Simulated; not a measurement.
**Energy landscape near a AgB$_{2}$ structure**

Theory: DFT PBE, scalar-relativistic, plane waves, PAW.

Settings: cutoff 420 eV, Γ-centred mesh 18×18×14 on the computed 3-atom cell, Gaussian smearing of 0.10 eV; no spin polarisation.

Reference cell:

```xyz
3
Lattice="3.0000 0.0000 0.0000 -1.5000 2.5981 0.0000 0.0000 0.0000 3.2400" Properties=species:S:1:pos:R:3 pbc="T T T"
Ag    0.0000    0.0000    0.0000
B     0.0000    1.7321    1.6200
B     1.5000    0.8660    1.6200
```

Each variant moves atoms of this cell by the vectors given, if any (Å), and then applies a symmetric strain (tensor components, Cartesian axes). The reference cell isn't relaxed at this level. Energies are per atom at zero smearing, counted from the lowest variant. Pressure is positive in compression.

1. strain (xx yy zz yz xz xy, %) 5.05 5.05 2.05 0.00 0.00 0.00
2. strain (xx yy zz yz xz xy, %) 5.78 5.78 -0.22 0.00 0.00 0.00
3. strain (xx yy zz yz xz xy, %) 3.38 3.38 6.38 0.00 0.00 0.00

```tsv
result	ΔE (meV/atom)	P (GPa)
A	0.0	15.99
B	84.8	17.19
C	137.2	18.89
```

**Question.** Which variant gave which result?

**Answer.** A is 3, B is 1, C is 2. The pressure falls as the cell grows: from the smallest volume to the largest the variants are 2, 1, 3.

Run times: 3 timed runs behind this (PBE single point; inputs of 3 atoms) took 21 to 29 s of wall time each, on one thread (processor not recorded). Launch command: `dft run input.yaml --threads 1 --pin off --max-ram 1331MiB --backend cpu --events-out ev --progress --plain --runs-dir out`. The program was a development build.
